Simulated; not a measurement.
MgAu under changes of volume

One of the cells (17.307 Å³/atom); the others are scaled copies at fixed shape and fractional positions:

```xyz
2
Lattice="3.2590 0.0000 0.0000 0.0000 3.2590 0.0000 0.0000 0.0000 3.2590" Properties=species:S:1:pos:R:3 pbc="T T T"
Au    0.0000    0.0000    0.0000
Mg    1.6295    1.6295    1.6295
```

- Program: an electronic-structure code
- Functional: PBEsol
- Potentials or basis: built-in PAW
- Cutoff: 420 eV (not typed: the program's choice for these potentials)
- k mesh: 8 × 8 × 8
- Occupations: fermi-dirac, width 0.05 eV
- Spin: no spin polarisation

```csv
volume (Å³/atom),energy over the lowest point (meV/atom),pressure (GPa)
16.269,21.68,6.9
16.615,9.55,4.4
16.961,2.52,2.2
17.307,0.00,0.3
17.653,?,?
17.999,6.46,-3.0
18.345,14.56,-4.4
```

Problem. What does the run at 17.653 Å³/atom give?

Solution. Energy over the lowest point 1.47 meV/atom; pressure -1.5 GPa.

Worked out: A Birch-Murnaghan fit of order 3 (a polynomial in V^(-2/3)) to the other rows has its minimum at 17.35 Å³/atom with B0 = V·E''(V) = 91 GPa and B' = 5.2. It gives 1.47 meV/atom at 17.653 Å³/atom, against the run's 1.47, and -dE/dV = -1.5 GPa, against -1.5.

Energies are extrapolated to zero smearing.

Caveats: the PAW data sets come from PBE, with cores solved anew for the run's functional, which leaves a small shift of forces and pressure.

Cost: 7 timed runs behind this (PBEsol single point; inputs of 2 atoms) took 0.94 to 1.2 s of wall time each (median 0.95 s), on 2 threads of Arm Neoverse V1. Launch command: `dft run input.yaml --threads 2 --pin off --max-ram 5632MiB --backend cpu --events-out ev --progress --plain --runs-dir out`. The hosts were shared with other jobs. The program was a development build.
